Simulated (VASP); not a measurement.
# TiSi (Amm2) in VASP: a series of runs, part 2 of 2

VASP 6.6.1. The steps go on from the part before.

**3. Band structure, PBE**

File INCAR:

```
PREC = Accurate
ENCUT = 600
EDIFF = 1E-6
ISMEAR = -1
SIGMA = 0.05
LREAL = False
LASPH = True
NELM = 80
ALGO = Normal
ISIF = 2
LWAVE = False
LCHARG = False
LMAXMIX = 4
GGA = PE
```

File KPOINTS:

```
Automatic mesh
0
Gamma
  7 10 10
```

File POSCAR:

```
TiSi
1.0
    3.7989490000      0.0000000000      0.0000000000
    0.0000000000      1.8066970000      2.1394810000
    0.0000000000     -1.8066970000      2.1394810000
Ti Si
1 1
Direct
    0.0000000000      0.0448360000      0.0448360000
    0.5000000000      0.5566640000      0.5566640000
```

File KPOINTS_OPT:

```
path GXSRAZGYX1A1TY,ZT
20
line-mode
reciprocal
 0.0000000000  0.0000000000  0.0000000000  G
 0.0000000000  0.4282763720 -0.4282763720  X

 0.0000000000  0.4282763720 -0.4282763720  X
 0.0000000000  0.0000000000 -0.5000000000  S

 0.0000000000  0.0000000000 -0.5000000000  S
-0.5000000000  0.0000000000 -0.5000000000  R

-0.5000000000  0.0000000000 -0.5000000000  R
-0.5000000000  0.4282763720 -0.4282763720  A

-0.5000000000  0.4282763720 -0.4282763720  A
-0.5000000000  0.0000000000  0.0000000000  Z

-0.5000000000  0.0000000000  0.0000000000  Z
 0.0000000000  0.0000000000  0.0000000000  G

 0.0000000000  0.0000000000  0.0000000000  G
 0.0000000000 -0.5000000000 -0.5000000000  Y

 0.0000000000 -0.5000000000 -0.5000000000  Y
 0.0000000000 -0.4282763720 -0.5717236280  X1

 0.0000000000 -0.4282763720 -0.5717236280  X1
-0.5000000000 -0.4282763720 -0.5717236280  A1

-0.5000000000 -0.4282763720 -0.5717236280  A1
-0.5000000000 -0.5000000000 -0.5000000000  T

-0.5000000000 -0.5000000000 -0.5000000000  T
 0.0000000000 -0.5000000000 -0.5000000000  Y

-0.5000000000  0.0000000000  0.0000000000  Z
-0.5000000000 -0.5000000000 -0.5000000000  T
```

Potentials or basis: VASP PAW PBE potentials, release 64 (Ti, Si).

On the command line:

```console
cat potpaw_PBE.64/Ti/POTCAR potpaw_PBE.64/Si/POTCAR > POTCAR
mpirun -np 1 vasp_std > vasp.out
```

OUTCAR:

```text
PREC = Accurate
   ENCUT = 600
   EDIFF = 1E-6
   ISMEAR = -1
   LREAL = False
   LASPH = True
   NELM = 80
   ISIF = 2
   GGA = PE

 ion  position               nearest neighbor table
   1  0.000  0.045  0.045-   2 2.62   2 2.62   2 2.62   2 2.62   2 2.82   2 2.82   2 2.90   2 2.90

   2  0.500  0.557  0.557-   1 2.62   1 2.62   1 2.62   1 2.62   1 2.82   1 2.82   1 2.90   1 2.90

  LATTYP: Found a base centered orthorhombic cell.
 ALAT       =     3.6133940000
 B/A-ratio  =     1.1841946934
 C/A-ratio  =     1.0513519976

  Lattice vectors:

 A1 = (   0.0000000000,   1.8066970000,  -2.1394810000)
 A2 = (   0.0000000000,   1.8066970000,   2.1394810000)
 A3 = (   3.7989490000,   0.0000000000,   0.0000000000)

Analysis of symmetry for initial positions (statically):
=====================================================================
 Subroutine PRICEL returns:
 Original cell was already a primitive cell.

 Routine SETGRP: Setting up the symmetry group for a
 base centered orthorhombic supercell.

 Subroutine GETGRP returns: Found  4 space group operations
 (whereof  4 operations were pure point group operations)
 out of a pool of  8 trial point group operations.

The static configuration has the point symmetry C_2v.

Analysis of symmetry for dynamics (positions and initial velocities):
=====================================================================
 Subroutine PRICEL returns:
 Original cell was already a primitive cell.

 Routine SETGRP: Setting up the symmetry group for a
 base centered orthorhombic supercell.

 Subroutine GETGRP returns: Found  4 space group operations
 (whereof  4 operations were pure point group operations)
 out of a pool of  8 trial point group operations.

The dynamic configuration has the point symmetry C_2v.

 Subroutine INISYM returns: Found  4 space group operations
 (whereof  4 operations are pure point group operations),
 and found     1 'primitive' translations

----------------------------------------------------------------------------------------

                                     Primitive cell

  volume of cell :      29.3689

  direct lattice vectors                    reciprocal lattice vectors
     3.798949000  0.000000000  0.000000000     0.263230699  0.000000000  0.000000000
     0.000000000  1.806697000  2.139481000     0.000000000  0.276748121  0.233701538
     0.000000000 -1.806697000  2.139481000     0.000000000 -0.276748121  0.233701538

  length of vectors
     3.798949000  2.800273736  2.800273736     0.263230699  0.362223593  0.362223593

  position of ions in fractional coordinates (direct lattice)
     0.000000000  0.044836000  0.044836000
     0.500000000  0.556664000  0.556664000

  ion indices of the primitive-cell ions
   primitive index   ion index
                 1           1
                 2           2

----------------------------------------------------------------------------------------

 KPOINTS: Automatic mesh

Automatic generation of k-mesh.
 Grid dimensions read from file:
 generate k-points for:    7   10   10

 Generating k-lattice:

  Cartesian coordinates                     Fractional coordinates (reciprocal lattice)
     0.037604386  0.000000000  0.000000000     0.142857143  0.000000000  0.000000000
     0.000000000  0.027674812  0.023370154     0.000000000  0.100000000  0.000000000
     0.000000000 -0.027674812  0.023370154     0.000000000  0.000000000  0.100000000

  Length of vectors
     0.037604386  0.036222359  0.036222359

  Shift w.r.t. Gamma in fractional coordinates (k-lattice)
     0.000000000  0.000000000  0.000000000

 Subroutine IBZKPT returns following result:
 ===========================================

 Found    124 irreducible k-points:

 Following reciprocal coordinates:
            Coordinates               Weight
  0.000000  0.000000  0.000000      1.000000
  0.142857  0.000000  0.000000      2.000000
  0.285714  0.000000  0.000000      2.000000
  0.428571  0.000000  0.000000      2.000000
  0.000000  0.100000  0.000000      4.000000
  0.142857  0.100000  0.000000      8.000000
[... 16 lines left out ...]
  0.285714  0.500000  0.000000      4.000000
  0.428571  0.500000  0.000000      4.000000
 [... further k-points ...]
   k-points           NKPTS =    124   k-points in BZ     NKDIM =    124   number of bands    NBANDS=      8
   number of dos      NEDOS =    301   number of ions     NIONS =      2
   total plane-waves  NPLWV =  17280
   dimension x,y,z NGX =    30 NGY =   24 NGZ =   24
   dimension x,y,z NGXF=    60 NGYF=   48 NGZF=   48
   ions per type =               1   1
   NGX,Y,Z   is equivalent  to a cutoff of  13.13, 14.25, 14.25 a.u.
   NGXF,Y,Z  is equivalent  to a cutoff of  26.26, 28.50, 28.50 a.u.
 SYSTEM =  unknown system
   PREC   = accura    normal or accurate (medium, high low for compatibility)
   ISTART =      0    job   : 0-new  1-cont  2-samecut
   ICHARG =      2    charge: 1-file 2-atom 10-const
   ISPIN  =      1    spin polarized calculation?
   LNONCOLLINEAR =      F non collinear calculations
   LSORBIT =      F    spin-orbit coupling
   LASPH  =      T    aspherical Exc in radial PAW
   ENCUT  =  600.0 eV  44.10 Ry    6.64 a.u.   7.59  5.59  5.59*2*pi/ulx,y,z
   NELM   =     80;   NELMIN=  2; NELMDL= -5     # of ELM steps
   EDIFF  = 0.1E-05   stopping-criterion for ELM
   LREAL  =      F    real-space projection
[... 7 lines left out ...]
   TEBEG  =    0.0;   TEEND  =   0.0 temperature during run
   PSTRESS=    0.0 pullay stress
   NELECT =       8.0000    total number of electrons
   NUPDOWN=      -1.0000    fix difference up-down
   EMIN   =  10.00;   EMAX   =-10.00  energy-range for DOS
   EFERMI =   0.00;   METHOD = LEGACY
   ISMEAR =    -1;   SIGMA  =   0.05  broadening in eV -4-tet -1-fermi 0-gaus
   EFERMI_NEDOS =   21; number of points for ismear=-14 and -15
   IALGO  =     38    algorithm
   IMIX   =      4    mixing-type and parameters
     AMIX     =   0.40;   BMIX     =  1.00
     AMIX_MAG =   1.60;   BMIX_MAG =  1.00
  volume/ion in A,a.u.               =      14.68        99.10
  Fermi-wavevector in a.u.,A,eV,Ry     =   1.061229  2.005432 15.322975  1.126207
  Thomas-Fermi vector in A             =   2.196638
   LORBIT       =      0    0 simple, 1 ext, 2 COOP (PROOUT), +10 PAW based schemes
   GGA     = PE    functional components
   LHFCALC =     F    Hartree Fock is set to
   AEXX    =    0.0000 exact exchange contribution
   IVDW    =     0    specifies the selected vdW correction
   LEPSILON=     F    determine dielectric tensor
   LRPA    =     F    only Hartree local field effects (RPA)
 non-spin polarized calculation
  energy-cutoff  :      600.00
  volume of cell :       29.37
 maximum number of plane-waves:      1005
   NGX = 15   NGY = 11   NGZ = 11

 number of electron       8.0000000 magnetization

 Free energy of the ion-electron system (eV)
  ---------------------------------------------------
  ext. energy  EPLUGINS =         0.00000000
  ---------------------------------------------------
  free energy    TOTEN  =       -14.24879766 eV

  energy without entropy =      -14.23993001  energy(sigma->0) =      -14.24436384

 E-fermi :   6.8659     XC(G=0): -11.4564

 val. band max:        6.8625504568   @ k =   0.2857   0.2000   0.2000
 cond. band min:       6.8772628477   @ k =   0.2857  -0.4000   0.2000
 fundamental gap:      0.0147123909
 Fermi energy:         6.8658892542

 k-point     1 :       0.0000    0.0000    0.0000
  band No.  band energies     occupation
      1      -4.7463      2.00000
      2       4.5609      2.00000
      3       5.3257      2.00000
      4       5.8349      2.00000
      5       8.4883      0.00000
      6       9.2090      0.00000
      7       9.6835      0.00000
      8      12.0411      0.00000

 k-point     2 :       0.1429    0.0000    0.0000
  band No.  band energies     occupation
      1      -4.5619      2.00000
      2       3.3454      2.00000
      3       5.8872      2.00000
      4       6.2001      2.00000
      5       8.2231      0.00000
      6       9.0713      0.00000
      7       9.7001      0.00000
      8      12.5748      0.00000
[... 221 lines left out ...]
 k-point    23 :       0.2857    0.5000    0.0000
  band No.  band energies     occupation
      1      -0.8534      2.00000
      2       1.4344      2.00000
      3       4.2440      2.00000
      4       5.7975      2.00000
      5       8.6709      0.00000
      6       8.8325      0.00000
      7       8.9868      0.00000
      8      10.6120      0.00000

 k-point    24 :       0.4286    0.5000    0.0000
  band No.  band energies     occupation
      1      -0.9353      2.00000
      2       2.0658      2.00000
      3       4.3218      2.00000
      4       5.3289      2.00000
      5       8.3528      0.00000
      6       8.6779      0.00000
      7       8.7450      0.00000
      8      10.2250      0.00000

 [... further k-points ...]
[... 5 lines left out ...]
  --------------------------------------------------------------------------------------
  -------------------------------------------------------------------------------------
  Total        0.1003352     -0.0664939     -0.3548650      0.0000000      0.0000000      0.0000000
  in kB        5.4736484     -3.6274805    -19.3591620      0.0000000      0.0000000      0.0000000
  external PRESSURE =      -5.8376647 kB  Pullay stress =       0.0000000 kB

 VOLUME and BASIS-vectors are now :
 -----------------------------------------------------------------------------
  energy-cutoff  :      600.00
  volume of cell :       29.37
      direct lattice vectors                 reciprocal lattice vectors
     3.798949000  0.000000000  0.000000000     0.263230699  0.000000000  0.000000000
     0.000000000  1.806697000  2.139481000     0.000000000  0.276748121  0.233701538
     0.000000000 -1.806697000  2.139481000     0.000000000 -0.276748121  0.233701538

 POSITION                                       TOTAL-FORCE (eV/Angst)
 -----------------------------------------------------------------------------------
      0.00000      0.00000      0.19185         0.000000      0.000000      0.045004
      1.89947      0.00000      2.38194         0.000000      0.000000     -0.045004
 -----------------------------------------------------------------------------------
    total drift:                               -0.000000      0.000000     -0.000049

  FREE ENERGIE OF THE ION-ELECTRON SYSTEM (eV)
  ---------------------------------------------------
  free  energy   TOTEN  =       -14.2487976573 eV

  energy  without entropy=      -14.2399300129  energy(sigma->0) =      -14.24436384
```

It took 28 s on 1 thread of Intel Xeon Platinum 8488C (Sapphire Rapids), shared host; peak memory 0.19 GiB.

What came out:

```
Free energy             : -14.2488 eV
Pressure                : -0.6 GPa
Largest force           : 0.045 eV/Å
Band gap along the path : none (metal or under the smearing width)
```

Forces in eV/Å, atoms in the order of the input:
```
Ti   0.000  0.000  0.045
Si   0.000  0.000 -0.045
```

Stress tensor (GPa, compression positive):
```
 0.55  0.00  0.00
 0.00 -0.36  0.00
 0.00  0.00 -1.94
```

Levels at the corners of the path, in eV from the Fermi level:
```csv
point,band 1,band 2,band 3,band 4,band 5,band 6,band 7,band 8
Γ,-11.61,-2.30,-1.54,-1.03,1.62,2.34,2.82,5.18
X,-5.84,-3.60,-2.80,-0.74,-0.63,0.00,3.43,3.72
X,-5.84,-3.60,-2.80,-0.74,-0.63,0.00,3.43,3.72
S,-7.57,-6.21,-2.76,-0.83,1.73,2.28,4.18,4.84
S,-7.57,-6.21,-2.76,-0.83,1.73,2.28,4.18,4.84
R,-7.81,-4.68,-2.53,-1.64,1.42,1.79,1.89,3.31
R,-7.81,-4.68,-2.53,-1.64,1.42,1.79,1.89,3.31
A,-4.76,-4.58,-3.55,-1.87,1.85,2.07,2.63,4.10
A,-4.76,-4.58,-3.55,-1.87,1.85,2.07,2.63,4.10
Z,-10.30,-6.36,-0.73,0.58,0.62,1.74,2.91,7.15
Z,-10.30,-6.36,-0.73,0.58,0.62,1.74,2.91,7.15
Γ,-11.61,-2.30,-1.54,-1.03,1.62,2.34,2.82,5.18
Γ,-11.61,-2.30,-1.54,-1.03,1.62,2.34,2.82,5.18
Y,-5.77,-3.75,-1.30,-1.22,-0.80,-0.23,2.94,3.27
Y,-5.77,-3.75,-1.30,-1.22,-0.80,-0.23,2.94,3.27
X1,-5.84,-3.60,-2.80,-0.74,-0.63,0.00,3.43,3.72
X1,-5.84,-3.60,-2.80,-0.74,-0.63,0.00,3.43,3.72
A1,-4.76,-4.58,-3.55,-1.87,1.85,2.07,2.63,4.10
A1,-4.76,-4.58,-3.55,-1.87,1.85,2.07,2.63,4.10
T,-4.80,-3.71,-3.21,-3.14,2.11,2.44,2.82,4.07
T,-4.80,-3.71,-3.21,-3.14,2.11,2.44,2.82,4.06
Y,-5.77,-3.75,-1.30,-1.22,-0.80,-0.23,2.94,3.27
Z,-10.30,-6.36,-0.73,0.58,0.62,1.74,2.91,7.15
T,-4.80,-3.71,-3.21,-3.14,2.11,2.44,2.82,4.07
```

**4. Band structure, PBE**

INCAR is that of step 3.

KPOINTS is that of step 3.

POSCAR is that of step 3.

KPOINTS_OPT is that of step 3.

Potentials or basis: VASP PAW PBE potentials, release 64 (Ti_pv, Si).

On the command line:

```console
cat potpaw_PBE.64/Ti_pv/POTCAR potpaw_PBE.64/Si/POTCAR > POTCAR
mpirun -np 1 vasp_std > vasp.out
```

Run time: 43 s. Hardware: 1 thread of Intel Xeon Platinum 8488C (Sapphire Rapids), shared host; peak memory 0.22 GiB.

It converged, with:

| Item | Value |
| --- | --- |
| Free energy | -14.2909 eV |
| Pressure | -0.1 GPa |
| Largest force | 0.045 eV/Å |
| Band gap along the path | none (metal or under the smearing width) |

Forces on the atoms (eV/Å):
```
Ti   0.000  0.000  0.045
Si   0.000  0.000 -0.045
```

Stress tensor (GPa, compression positive):
```
 0.62  0.00  0.00
 0.00  0.20  0.00
 0.00  0.00 -1.18
```

Levels at the corners of the path, in eV from the Fermi level:
```csv
point,band 4,band 5,band 6,band 7,band 8,band 9,band 10,band 11
Γ,-11.64,-2.32,-1.57,-1.03,1.65,2.38,2.85,5.19
X,-5.86,-3.62,-2.82,-0.74,-0.63,-0.01,3.46,3.76
X,-5.86,-3.62,-2.82,-0.74,-0.63,-0.01,3.46,3.76
S,-7.56,-6.23,-2.77,-0.83,1.76,2.32,4.22,4.90
S,-7.56,-6.23,-2.77,-0.83,1.76,2.32,4.22,4.90
R,-7.83,-4.70,-2.56,-1.66,1.44,1.82,1.91,3.34
R,-7.83,-4.70,-2.56,-1.66,1.44,1.82,1.91,3.34
A,-4.78,-4.60,-3.57,-1.90,1.89,2.10,2.64,4.14
A,-4.78,-4.60,-3.57,-1.90,1.89,2.10,2.64,4.14
Z,-10.27,-6.40,-0.73,0.59,0.64,1.76,2.94,7.07
Z,-10.27,-6.40,-0.73,0.59,0.64,1.76,2.94,7.07
Γ,-11.64,-2.32,-1.57,-1.03,1.65,2.38,2.85,5.19
Γ,-11.64,-2.32,-1.57,-1.03,1.65,2.38,2.85,5.19
Y,-5.79,-3.77,-1.33,-1.23,-0.80,-0.22,2.96,3.20
Y,-5.79,-3.77,-1.33,-1.23,-0.80,-0.22,2.96,3.20
X1,-5.86,-3.62,-2.82,-0.74,-0.63,-0.01,3.46,3.76
X1,-5.86,-3.62,-2.82,-0.74,-0.63,-0.01,3.46,3.76
A1,-4.78,-4.60,-3.57,-1.90,1.89,2.10,2.64,4.14
A1,-4.78,-4.60,-3.57,-1.90,1.89,2.10,2.64,4.14
T,-4.82,-3.73,-3.22,-3.17,2.15,2.51,2.83,4.10
T,-4.82,-3.73,-3.22,-3.17,2.15,2.51,2.83,4.10
Y,-5.79,-3.77,-1.33,-1.23,-0.80,-0.22,2.96,3.20
Z,-10.27,-6.40,-0.73,0.59,0.64,1.76,2.94,7.07
T,-4.82,-3.73,-3.22,-3.17,2.15,2.51,2.83,4.10
```

**5. The reference run**

An earlier run on the cell as given: functional PBEsol; potentials or basis VASP PAW PBE potentials, release 64 (Ti_sv, Si); cutoff 520 eV; k mesh 7 × 10 × 10; occupations fermi-dirac, width 0.05 eV; no spin polarisation.

- Pressure: -4.4 GPa
- Largest force: 0.042 eV/Å
- Band gap on the k mesh: none (metal or under the smearing width)

**6. The runs side by side**

```csv
task,level,potentials or basis,cutoff (eV),ladder,pressure (GPa),largest force (eV/Å)
band structure,PBE,"VASP PAW PBE potentials, release 64 (Ti_sv, Si)",600,-,-0.2,0.04
band structure,PBE,"VASP PAW PBE potentials, release 64 (Ti, Si)",600,-,-0.6,0.05
band structure,PBE,"VASP PAW PBE potentials, release 64 (Ti_pv, Si)",600,-,-0.1,0.04
single point,PBEsol,"VASP PAW PBE potentials, release 64 (Ti_sv, Si)",520,free,-4.4,0.04
```

Alike in all rows: no spin polarisation; cell as given; k mesh 7 × 10 × 10; smearing fermi-dirac 0.05 eV.

Caveats: the PAW data sets were made with another functional, which shifts forces and pressure a little (some runs).

Absolute energies hang on the potentials; compare differences alone.
